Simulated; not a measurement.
**Band structure of SrHg**

```
Sr Hg
1.0
     3.95500    0.00000    0.00000
     0.00000    3.95500    0.00000
     0.00000    0.00000    3.95500
Sr Hg
1 1
Cartesian
  1.9775 1.9775 1.9775
  0.0000 0.0000 0.0000
```

Atoms are numbered in the order listed.

The cell is COD entry 1523313, as deposited and not checked against the literature; nothing was relaxed.

No spin–orbit coupling, which matters for the heavy atoms here.

Theory: DFT, r2SCAN, all-electron LAPW, scalar-relativistic.

Settings: a Γ-centred 8×8×8 k mesh, Fermi–Dirac smearing of 0.08 eV, basis error target 1 meV/atom, no spin polarisation.

Points in fractions of the reciprocal vectors of this cell: Γ (0, 0, 0), X (0, 0.5, 0), M (0.5, 0.5, 0), R (0.5, 0.5, 0.5). The path joins them by straight lines in the order Γ–X–M–Γ–R–X–R–M; legs that retrace an earlier one aren't tabulated. Energies are in eV from the Fermi level.

Task: List the levels at Γ between -20 and 4.5 eV.

Result: -18.56 (×3), -7.81 (×2), -7.45 (×3), -7.20, 1.87 (×2), 4.25 (×3).

Task: List the levels at M between -20 and 4.5 eV.

Result: -18.76 (×2), -18.51, -7.79, -7.70, -7.60 (×2), -7.20, -4.51, -0.12 (×2), 1.89.

Task: List the levels at X between -20 and 4.5 eV.

Result: -18.82, -18.54 (×2), -7.74, -7.52 (×2), -7.51, -7.43, -5.04, -2.52, 1.98, 2.39 (×2).

Task: What is the band gap?

Result: none: bands cross the Fermi level, a metal.

Run time: the run behind this (2 atoms in its input) took 13 s of wall time on one thread (processor not recorded). Command: `dft run input.yaml --threads 1 --pin off --max-ram 2048MiB --backend cpu --events-out ev --progress --plain --runs-dir out`. The program was a development build.
